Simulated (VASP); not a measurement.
Write the native input for VASP 6.6.1 that does the following.

```
Task                   : band structure
Functional             : TPSS
Potentials or basis    : VASP PAW PBE potentials, release 64 (Ti_sv, Si)
Cutoff                 : 520 eV
k mesh                 : 7 × 10 × 10
Occupations            : fermi-dirac, width 0.05 eV
Spin                   : no spin polarisation
Further INCAR settings : ALGO = Normal; EDIFF = 1e-07; NBANDS = 15
```

The structure of TiSi lies in POSCAR:

```
TiSi
1.0
    3.7989490000      0.0000000000      0.0000000000
    0.0000000000      1.8066970000      2.1394810000
    0.0000000000     -1.8066970000      2.1394810000
Ti Si
1 1
Direct
    0.0000000000      0.0448360000      0.0448360000
    0.5000000000      0.5566640000      0.5566640000
```

The cell comes from a database or a generator and needn't be the stable form of this composition.

One way to write it, as run:

INCAR

```
SYSTEM = TiSi
PREC = Accurate
ENCUT = 520
EDIFF = 1E-7
ISMEAR = -1
SIGMA = 0.05
LREAL = .FALSE.
LASPH = .TRUE.
NELM = 80
ALGO = Normal
ISIF = 2
LWAVE = .FALSE.
LCHARG = .FALSE.
LMAXMIX = 4
METAGGA = TPSS
LMIXTAU = .TRUE.
NBANDS = 15
```

KPOINTS

```
Automatic mesh
0
G
  7 10 10
  0 0 0
```

KPOINTS_OPT

```
path GXSRAZGYX1A1TY,ZT
20
line-mode
reciprocal
 0.0000000000  0.0000000000  0.0000000000  G
 0.0000000000  0.4282763720 -0.4282763720  X

 0.0000000000  0.4282763720 -0.4282763720  X
 0.0000000000  0.0000000000 -0.5000000000  S

 0.0000000000  0.0000000000 -0.5000000000  S
-0.5000000000  0.0000000000 -0.5000000000  R

-0.5000000000  0.0000000000 -0.5000000000  R
-0.5000000000  0.4282763720 -0.4282763720  A

-0.5000000000  0.4282763720 -0.4282763720  A
-0.5000000000  0.0000000000  0.0000000000  Z

-0.5000000000  0.0000000000  0.0000000000  Z
 0.0000000000  0.0000000000  0.0000000000  G

 0.0000000000  0.0000000000  0.0000000000  G
 0.0000000000 -0.5000000000 -0.5000000000  Y

 0.0000000000 -0.5000000000 -0.5000000000  Y
 0.0000000000 -0.4282763720 -0.5717236280  X1

 0.0000000000 -0.4282763720 -0.5717236280  X1
-0.5000000000 -0.4282763720 -0.5717236280  A1

-0.5000000000 -0.4282763720 -0.5717236280  A1
-0.5000000000 -0.5000000000 -0.5000000000  T

-0.5000000000 -0.5000000000 -0.5000000000  T
 0.0000000000 -0.5000000000 -0.5000000000  Y

-0.5000000000  0.0000000000  0.0000000000  Z
-0.5000000000 -0.5000000000 -0.5000000000  T
```

Potentials or basis: VASP PAW PBE potentials, release 64 (Ti_sv, Si).

The run is started by

```sh
$ cat potpaw_PBE.64/Ti_sv/POTCAR potpaw_PBE.64/Si/POTCAR > POTCAR
$ mpirun -np 1 vasp_std > vasp.out
```

Results of the run:

```
Pressure                : -3.3 GPa
Largest force           : 0.053 eV/Å
Band gap along the path : none (metal or under the smearing width)
```

Caveat: the PAW data sets were made with another functional, which shifts forces and pressure a little.

Run time: 5 min on 1 thread of Intel(R) Xeon(R) Platinum 8375C CPU @ 2.90GHz (Ice Lake), with other jobs on the host, peak memory 0.22 GiB.
